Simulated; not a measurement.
Deforming ZrIr3

```yaml
crystal:
  lattice:
    - [3.94000, 0.00000, 0.00000]
    - [0.00000, 3.94000, 0.00000]
    - [0.00000, 0.00000, 3.94000]
  atoms:
    - { symbol: Zr, position: [0.00000, 0.00000, 0.00000] }
    - { symbol: Ir, position: [0.00000, 0.50000, 0.50000] }
    - { symbol: Ir, position: [0.50000, 0.00000, 0.50000] }
    - { symbol: Ir, position: [0.50000, 0.50000, 0.00000] }
```

Atoms are numbered in the order listed.

The geometry is COD entry 1523584, unchecked; take it as a test cell.

Spin polarisation is left out, and whether a magnetic state lies lower isn't shown here.

No spin–orbit coupling, which matters for the heavy atoms here.

These are results of DFT, LDA, all-electron LAPW, scalar-relativistic, not measurements.

The runs use a Γ-centred 9×9×9 k mesh, Fermi–Dirac smearing of 0.03 eV, basis error target 1 meV/atom, no spin polarisation.

The unchanged cell is at -6.70 GPa.

In a metal, stresses and small energies carry noise from the k mesh.

x, y and z are the Cartesian axes of the cell as listed; fractional coordinates follow a strain, and an engineering shear is twice the off-diagonal strain component.

Q: With this change (equal xy, yz and zx engineering shear strains of -2 %), what becomes of the energy and stress?

A: Energy change +12 meV/atom; stress change (xx, yy, zz, yz, xz, xy) 0.44, 0.44, 0.44, 4.24, 4.24, 4.24 GPa, compression positive.

Q: With this change (equal xy, yz and zx engineering shear strains of -1 %), what becomes of the energy and stress?

A: Energy change +3 meV/atom; stress change (xx, yy, zz, yz, xz, xy) 0.11, 0.11, 0.11, 2.13, 2.13, 2.13 GPa, compression positive.

Q: With this change (equal xy, yz and zx engineering shear strains of +1 %), what becomes of the energy and stress?

A: Energy change +3 meV/atom; stress change (xx, yy, zz, yz, xz, xy) 0.11, 0.11, 0.11, -2.14, -2.14, -2.14 GPa, compression positive.

Q: With this change (equal xy, yz and zx engineering shear strains of +2 %), what becomes of the energy and stress?

A: Energy change +12 meV/atom; stress change (xx, yy, zz, yz, xz, xy) 0.44, 0.44, 0.44, -4.28, -4.28, -4.28 GPa, compression positive.

Time and hardware: 5 timed runs behind this (inputs of 4 atoms) took 2.8 to 3.5 min of wall time each (median 3.4 min), on one thread of Arm Neoverse V2. Launch command: `dft run input.yaml --threads 1 --pin off --max-ram 4096MiB --backend cpu --events-out ev --progress --plain --runs-dir out`. The hosts were shared, so the times are rough. The program was a development build.
